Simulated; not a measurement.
Protactinium, body-centred tetragonal: convergence with the k-point mesh

Computed with an electronic-structure code, LDA, scalar-relativistic PAW, on the cell held at the measured volume (a = 3.949 Å, c = 3.199 Å (c/a = 0.810); spin not included). Errors count from a run at 420 eV on a Γ-centred 21×21×18 mesh with Fermi-Dirac smearing of 0.1 eV, extrapolated to zero width. Fixed here: cutoff 420 eV, Fermi-Dirac width 0.1 eV. The SCF starts from atomic densities corrected by a trained network.

| k-mesh | E(σ→0) error (meV/atom) | P (GPa) | SCF iterations |
| --- | --- | --- | --- |
| 2×2×2 | -2724.6 | -23.56 | 7 |
| 3×3×3 | -116.9 | -21.91 | 7 |
| 5×5×4 | 121.0 | -4.67 | 6 |
| 6×6×6 | -94.1 | -7.61 | 6 |
| 8×8×7 | 14.1 | -8.17 | 6 |
| 10×10×9 | -2.7 | -7.54 | 6 |
| 13×13×12 | 1.2 | -7.77 | 6 |
| 18×18×16 | -0.5 | -7.75 | 6 |

Within 5 meV/atom of the last row: from 10×10×9 on.

Time and hardware: 9 timed runs behind this took 0.59 to 21 s of wall time each (median 1.6 s), on 2 threads of Intel Xeon Platinum 8259CL (Skylake/Cascade Lake). The hosts were shared with other jobs. The program was a development build.
